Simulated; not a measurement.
A sound run on TlCrSe2 (R3m), field of 600 T on the spins (DFT, PBEsol, PAW with the program's default frozen-core files, scalar-relativistic):

```yaml
crystal:
  lattice:
    - [1.6602258844, 0.9585318613, 9.5372227371]
    - [-1.6602258844, 0.9585318613, 9.5372227371]
    - [0.0, -1.9170637226, 9.5372227371]
  atoms:
    - { symbol: Cr, position: [0.003901, 0.003901, 0.003901], spin: 0.4 }
    - { symbol: Tl, position: [0.837329, 0.837329, 0.837329] }
    - { symbol: Se, position: [0.617193, 0.617193, 0.617193] }
    - { symbol: Se, position: [0.723577, 0.723577, 0.723577] }
magnetization:
  spin_polarized: true
  magnetic_field: 600
kpoints:
  mp_grid: { grid: [10, 10, 10] }
scf:
  occupations: { method: fermi_dirac, width: 0.05 }
  convergence: { dr2_threshold: 1.0e-10 }
  lower_state_search: "off"
hamiltonian:
  xc: pbesol
  pseudopotentials: { kind: paw }
output:
  forces: true
  stress: true
  eigenvalues: true
  write_density: true
  write_potential: true
  elf: true
  volumetric_format: npy
```

It converged in 26 iterations. Site moments (μB): Cr1 0.42, Tl2 0.02, Se3 -0.03, Se4 -0.03. Cell moment 0.38 μB. Pressure -3.94 GPa.

The input is then changed, output keys apart:

```diff
-  mp_grid: { grid: [10, 10, 10] }
+  mp_grid: { grid: [10, 10, 10], shift: [0.5, 0.5, 0.5] }
```

Q: What happens?

A: The run converged. Free energy -25494.6490 eV against -25494.6490 eV, cell moment 0.38 μB, pressure -3.94 GPa. The change did no harm here: the energy is that of the sound run to 1 meV per atom.
```
basis.fft_grid_basis auto: the FFT boxes are laid along the combinations [[1, -1, 0], [0, 1, 0], [0, -1, 1]] of the cell's own vectors, 3.320, 9.728 and 3.320 Å long. The dense box has 24×72×24 points. Along the cell's own vectors, as sized, it would have 72×72×72, 9.00 times as many. Of the 6 symmetry operations that the crystal satisfies within crystal.symmetry.tolerance (time reversal apart; of …
Engine: dft
Pseudopotentials: kind: paw
Pseudopotential: Cr, paw, valence charge 14, recommended cutoff 420 eV (normal), Cr.paw
Pseudopotential: Tl, paw, valence charge 13, recommended cutoff 420 eV (normal), Tl.paw
Pseudopotential: Se, paw, valence charge 16, recommended cutoff 420 eV (normal), Se.paw
Functional definition: PBEsol
  exchange = pbesol_x
  correlation = pbesol_c
Crystal: 4 atoms, lattice volume = 91.064 Å³
Basis set: ecut = 420 eV, 1801 PW (Γ), FFT grids on a1−a2, a2, −a2+a3, exchange–correlation on 48×144×48 points (8 copies of the dense FFT grid, shifted against one another)
Bands: 36, of which v1, the nominal top of the filled ones, is band 30 counted from 1 (29 counted from 0)
Symmetry: 6 space group operations
Space group: R3m (ITA 160), of the structure as read, at distance tolerance 4.5e-5 Å
[...]
  atom   2  Tl     0.00000000    -0.00000000    -0.03395980
  atom   3  Se     0.00000000     0.00000000     0.28914973
  atom   4  Se     0.00000000     0.00000000    -0.28106527
  max |Σ_I F_I| component: 3.57e-6 eV/Å
--- Stress (GPa, compression-positive) ---
       -3.955494      -0.000000       0.000000
        0.000000      -3.955494      -0.000000
        0.000000      -0.000000      -3.914745
  P = ⅓ Tr σ = -3.9419 GPa (-39.419 kbar)
--- Band table (eV; the first three rows and the last of 220) ---
  k-point 0 ↑: bands = ["-61.6793", "-37.9270", "-37.9270", "-37.9069", "-37.9069", "-37.8985", "-37.8655", "-37.8655", "-37.8395", "-37.8395", "-37.8285", "-33.1527", "-33.1422", "-33.1422", "-4.8447", "-3.6588", "-1.5480", "-1.3090", "-1.3090", "-0.9640", "-0.9640", "1.5945", "4.6598", "7.0219", "7.7296", "7.7296", "8.6065", "8.6065", "9.6485", "12.1209", "12.1209", "12.2011", "12.2534", "12.253 …
  k-point 1 ↑: bands = ["-61.6789", "-37.9270", "-37.9267", "-37.9071", "-37.9070", "-37.8983", "-37.8655", "-37.8652", "-37.8397", "-37.8396", "-37.8283", "-33.1514", "-33.1475", "-33.1434", "-4.7204", "-3.5637", "-1.4994", "-1.3213", "-1.2550", "-1.0025", "-0.9719", "1.7751", "4.7564", "7.0966", "7.3915", "7.7973", "8.4479", "8.4783", "9.5667", "11.4542", "11.7323", "12.0188", "12.2010", "12.535 …
  k-point 2 ↑: bands = ["-61.6778", "-37.9270", "-37.9257", "-37.9074", "-37.9071", "-37.8978", "-37.8655", "-37.8642", "-37.8401", "-37.8398", "-37.8278", "-33.1613", "-33.1481", "-33.1465", "-4.3704", "-3.2945", "-1.4727", "-1.2662", "-1.1103", "-1.1002", "-0.9925", "2.3272", "5.0718", "6.4894", "6.9883", "7.9785", "8.0849", "8.1488", "9.2999", "10.8073", "11.1335", "11.4929", "12.3585", "13.032 …
  k-point 109 ↓: bands = ["-61.1553", "-37.8641", "-37.8637", "-37.8434", "-37.8433", "-37.8346", "-37.8028", "-37.8025", "-37.7764", "-37.7763", "-37.7651", "-32.6859", "-32.6818", "-32.5318", "-4.6657", "-3.5501", "-1.4179", "-1.2443", "-1.1785", "-0.9296", "-0.8984", "2.0547", "4.2477", "7.6109", "8.0486", "8.2049", "8.6708", "8.9826", "9.5248", "11.2369", "11.8410", "12.2126", "12.3515", "12.4 …
```

Of two timed runs behind this (inputs of 4 atoms), the shorter needed 96 s of wall time and the longer 1.7 min, on 2 threads of Arm Neoverse V1. Launch command: `dft run input.yaml --threads 2 --pin off --max-ram 6144MiB --backend cpu --events-out ev --progress --plain --runs-dir out`. The hosts were shared with other jobs. The program was a development build.
